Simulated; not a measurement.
Runs of the program on LaGe3Ir. It takes space group I4mm (No. 107, tetragonal). Conventional cell: a = 4.447 Å, b = 4.447 Å, c = 10.104 Å, α = 90.00°, β = 90.00°, γ = 90.00°. Ir (site symmetry 4mm) is surrounded by 5 Ge at 2.41 to 2.46 Å. La (site symmetry 4mm) is surrounded by 12 Ge at 3.24 to 3.47 Å and 5 Ir at 3.43 to 3.54 Å. Ge (site symmetry 4mm) is surrounded by 1 Ir at 2.41 Å and 4 Ge at 2.74 Å. Ge (site symmetry 2mm) is surrounded by 2 Ir at 2.46 Å and 2 Ge at 2.74 Å. The cell is a database's computed one.

```tsv
level	cutoff (eV)	gap on the mesh (eV)	pressure (GPa)	relaxed volume (Å³/atom)
LDA	420	none	0.0	19.14
r2SCAN	500	none	0.0	19.99
revPBE	420	none	0.0	(b)
RPBE	420	none	0.0	20.79
BLYP	420	none	0.0	(a)
PBEsol	420	none	0.0	19.56
```

Alike in all rows: task relaxation of cell and atoms; potentials or basis built-in PAW; no spin polarisation; cell relaxed; k mesh 8 × 8 × 8; smearing fermi-dirac 0.05 eV.

Task: Estimate the missing entries.

Result: (a) 21.70; (b) 20.67.

Caveats: the plane-wave basis is chosen anew once the cell has moved, so the energies of steps on either side of that aren't comparable; the PAW data sets come from PBE, with cores solved anew for the run's functional, which leaves a small shift of forces and pressure; the magnetic or orbital state may not be the lowest (some runs).

A k mesh can miss the band edges, and the runs leave out spin-orbit coupling on Ge, Ir, La.

A gap of «none» marks a metal or a gap under the smearing width.

Runs at the PBE level aren't shown here.

Wall time of the runs with 5 atoms in the input: r2SCAN cell relaxation, 1.7 min; revPBE cell relaxation, 2 min; PBEsol cell relaxation, 2 min; LDA cell relaxation, 2 min; RPBE cell relaxation, 2.4 min; BLYP cell relaxation, 3.1 min. They ran on one thread of Intel Xeon at 2.3 GHz. The times give a sense of scale, and aren't a controlled comparison. The hosts were shared, and the program was a development build.
